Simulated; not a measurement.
CsICl2: pressure against volume

CsICl2, R-3m, a = 6.542 Å, c = 12.669 Å. The structure is a COD entry; whether it is the stable form wasn't checked. The program: PBE, PAW, 420 eV, Γ-centred 6×6×6 mesh on 4 atoms, Gaussian smearing 0.02 eV; no spin polarisation. Shape and atoms are relaxed at each volume; pressure is positive in compression.

| V (Å³/atom) | P (GPa) |
| --- | --- |
| 34.440 | ? |
| 35.614 | 1.00 |
| 36.788 | 0.60 |
| 37.963 | 0.27 |
| 39.137 | 0.00 |
| 40.311 | -0.21 |
| 41.485 | -0.39 |
| 43.050 | -0.58 |

Take V0 = 39.137 Å³/atom, fit the third-order Birch–Murnaghan form to the other rows, and predict the missing pressure.

With the Eulerian strain f = ½[(V0/V)^(2/3) − 1] and y = P/[3f(1 + 2f)^(5/2)], the form is the line y = B0 + 1.5 B0 (B0′ − 4) f. Rows (f, y): 0.03245, 8.78; 0.02106, 8.57; 0.01026, 8.34; -0.00976, 7.53; -0.01905, 7.52; -0.03078, 7.36. Means f = 0.0006967, y = 8.0167; Σ(Δf)² = 0.003004, ΣΔfΔy = 0.07416; the slope is their ratio. y = 7.999 + 24.68 f GPa, so B0 = 8.0 GPa and B0′ = 4 + 2 × (24.68)/(3 × 7.999) = 6.06. At V = 34.440, f = 0.04449, y = 9.097 and P = 1.50 GPa. The run gave 1.51 GPa, so the fit is 0.01 GPa too low, within twice the rms miss on the fitted rows (0.005 GPa).

Cost: 8 runs of about 1.9 core-minutes in all, on Intel Xeon 6975P-C (Granite Rapids) (shared hosts).